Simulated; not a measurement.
AgI: what symmetry allows forces and stress to be

```yaml
crystal:
  lattice:
    - [4.78583, 0.00000, 0.00000]
    - [-2.39291, 4.14465, 0.00000]
    - [0.00000, 0.00000, 7.73485]
  atoms:
    - { symbol: Ag, position: [0.33333, 0.66667, 0.00455] }
    - { symbol: Ag, position: [0.66667, 0.33333, 0.49976] }
    - { symbol: I, position: [0.33333, 0.66667, 0.36874] }
    - { symbol: I, position: [0.66667, 0.33333, 0.87695] }
```

Theory: DFT PBE, scalar-relativistic, plane waves, PAW.

Cutoff 420 eV; k points 9×9×4 on the computed 4-atom cell (Γ-centred); Gaussian smearing, width 0.02 eV; no spin polarisation.

This distorted cell has space group P3m1, with 6 operations.

**Question.** Without a calculation: in which directions can each atom feel a force?

**Answer.** A force must be left unchanged by every operation that keeps its atom in place, so it lies in the space that those operations leave fixed. Atoms that the group maps onto each other feel forces of one size.
```json
{"atom": "Ag1", "site symmetry": "3m.", "operations at the site": "6", "equivalent to atom": "1", "allowed force (Cartesian)": "along (0.00, 0.00, 1.00)"}
{"atom": "Ag2", "site symmetry": "3m.", "operations at the site": "6", "equivalent to atom": "2", "allowed force (Cartesian)": "along (0.00, 0.00, 1.00)"}
{"atom": "I3", "site symmetry": "3m.", "operations at the site": "6", "equivalent to atom": "3", "allowed force (Cartesian)": "along (0.00, 0.00, 1.00)"}
{"atom": "I4", "site symmetry": "3m.", "operations at the site": "6", "equivalent to atom": "4", "allowed force (Cartesian)": "along (0.00, 0.00, 1.00)"}
```

That leaves 4 independent force components of 12, tied by 1 condition that the forces sum to zero, so 3 remain. A relaxation in this cell that keeps the symmetry moves the atoms in these directions alone.

**Question.** And the stress tensor?

**Answer.** It must be invariant under the point group, which leaves 2 independent components: yz, xz, xy vanish; xx = yy.

**Question.** Do the computed values obey this?

**Answer.** Yes. Forces (eV/Å):
```
Ag1  0.000  0.000 -0.179
Ag2  0.000  0.000 -0.005
I3   0.000  0.000  0.263
I4   0.000  0.000 -0.080
```

Stress (GPa, compression positive, xx yy zz yz xz xy): -1.35 -1.35 -0.64 0.00 0.00 0.00. The program imposes the same operations on density, forces and stress, so this confirms the analysis and is no independent test of the calculation.

The PBE single point behind this (4 atoms in its input) needed 25 s on one thread (processor not recorded). The program was a development build.
